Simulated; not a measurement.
## Single run: KLuS$_{2}$

input.yaml:

```yaml
crystal:
  lattice:
    - [3.98847, 0.0, 0.0]
    - [-1.994235, 3.454122, 0.0]
    - [-1.994235, 1.151374, 7.363196]
  atoms:
    - { symbol: Lu, position: [0.5, 0.5, 0.5] }
    - { symbol: K, position: [0.0, 0.0, 0.0] }
    - { symbol: S, position: [0.23369, 0.76631, 0.70107] }
    - { symbol: S, position: [0.76631, 0.23369, 0.29893] }
  symmetry: { detect: false }
kpoints:
  mp_grid: { grid: [5, 5, 5], shift: [0, 0, 0] }
magnetization:
  spin_polarized: false
scf:
  occupations: { method: fermi_dirac, width: 0.1166 }
  initial_density: { chi_scale: 0.1 }
hamiltonian:
  pseudopotentials: { kind: paw }
  xc: pbe
basis:
  ecutwfc: 420
output:
  forces: true
  stress: true
  eigenvalues: true
  write_density: true
  write_potential: true
  elf: true
  volumetric_format: npy
```

The command:

```bash
dft run input.yaml --threads 1 --pin off --max-ram 2560MiB --backend cpu --events-out ev --progress --plain --runs-dir out
```

Origin of the cell: a database entry, scaled a little.

Output (shortened):

```
Pseudopotentials: kind: paw
Pseudopotential: Lu, paw, valence charge 25, recommended cutoff 420 eV (normal), Lu.paw
Pseudopotential: K, paw, valence charge 9, recommended cutoff 420 eV (normal), K.paw
Pseudopotential: S, paw, valence charge 6, recommended cutoff 420 eV (normal), S.paw
Functional definition: PBE
  exchange = pbe_x(kappa = kappa, mu = beta*pi^2/3)
  correlation = pbe_c(beta = beta)
Crystal: 4 atoms, lattice volume = 101.440 Å³
Basis set: ecut = 420 eV, 1987 PW (Γ), exchange–correlation on 54×54×108 points (8 copies of the dense FFT grid, shifted against one another)
Bands: 28, of which v1, the nominal top of the filled ones, is band 23 counted from 1 (22 counted from 0)
Symmetry: 1 space group operations
k-points: 63 of 125 (time reversal used)
[… 6 lines left out …]
Initial density: superposition of atomic densities (chi_scale 0.1, normalization cell, long waves kept (reshape's long-wave potential 0.07 eV rms))
Functional: x = pbe(κ = 0.804, μ = 0.219515), c = pbe(β = 0.066725)
SCF iter   1: F=—  HF=-18082.087816 eV  Δρ=3.51e-2  dr2=1.15e0
SCF iter   2: F=—  HF=-18081.812624 eV  Δρ=1.57e-2  dr2=2.70e-1
SCF iter   3: F=—  HF=-18081.772084 eV  Δρ=9.88e-3  dr2=1.02e-1
SCF iter   4: F=—  HF=-18081.745546 eV  Δρ=4.12e-3  dr2=1.51e-2
SCF iter   5: F=—  HF=-18081.755526 eV  Δρ=1.18e-3  dr2=1.25e-3
SCF iter   6: F=—  HF=-18081.755989 eV  Δρ=3.55e-4  dr2=1.48e-4
SCF iter   7: F=—  HF=-18081.756307 eV  Δρ=9.97e-5  dr2=1.70e-5
SCF iter   8: F=—  HF=-18081.756398 eV  Δρ=3.82e-5  dr2=2.30e-6
SCF iter   9: F=—  HF=-18081.756401 eV  Δρ=1.30e-5  dr2=2.03e-7
SCF iter  10: F=-18081.756401 eV  HF=-18081.756401 eV  Δρ=2.91e-6  dr2=1.63e-8
SCF 1 converged in 10 iterations: F = -18081.756401 eV  dr2 = 1.63e-8
SCF converged after 10 iterations
Free energy (F): -18081.756401 eV
Harris-Foulkes:  -18081.756401 eV  (|F-HF|=8.45e-9)
Internal energy: -18081.756388 eV  (E = F + TS)
E sigma→0 (E₀):  -18081.756395 eV
Entropy (-TS):   -0.000013 eV (-0.003 meV/atom)
Fermi energy:    7.909241 eV
--- Per-component energies (eV) ---
  E_band       = -207.159555
  E_kinetic    = 886.514591
  E_local      = -9611.836676  (includes V_loc(G=0)·N_el)
  E_nonlocal   = 644.986085
  E_hartree    = 4078.954930
  E_xc         = -549.566897
  E_vxc        = -600.617612  (∫ρ·V_xc dr)
  E_paw        = -9355.813464  (= ΣΔE_a)
  E_vpaw       = 315.886713  (= ΣTr[D̂ρ^β])
  E_aug_tail   = 0.000035  (compensation charges beyond the density's cutoff)
  E_ewald      = -4174.994990
  E_smearing   = -0.000013  (= −TS)
  Σ components = -18081.756401   (vs F -18081.756401, Δ=0.00e0)
--- Forces (eV/Å), atoms counted from 1 ---
  atom   1  Lu    -0.000000     0.000000    -0.000000
  atom   2  K     -0.000000     0.000000     0.000000
  atom   3  S      0.000000     0.000001    -0.199709
  atom   4  S     -0.000000    -0.000001     0.199709
  max |Σ_I F_I| component: 2.64e-7 eV/Å
--- Stress (GPa, compression-positive) ---
       -0.763209       0.000000       0.000000
        0.000000      -0.763323       0.000017
        0.000000       0.000017      -0.804560
  P = ⅓ Tr σ = -0.7770 GPa (-7.770 kbar)
```

Caveats: no spin-orbit coupling, though heavy elements are present.

The run took 19 s on 1 thread of Intel(R) Xeon(R) Platinum 8488C (Sapphire Rapids), on a shared host, peak memory 0.47 GiB, from the program's own first density.
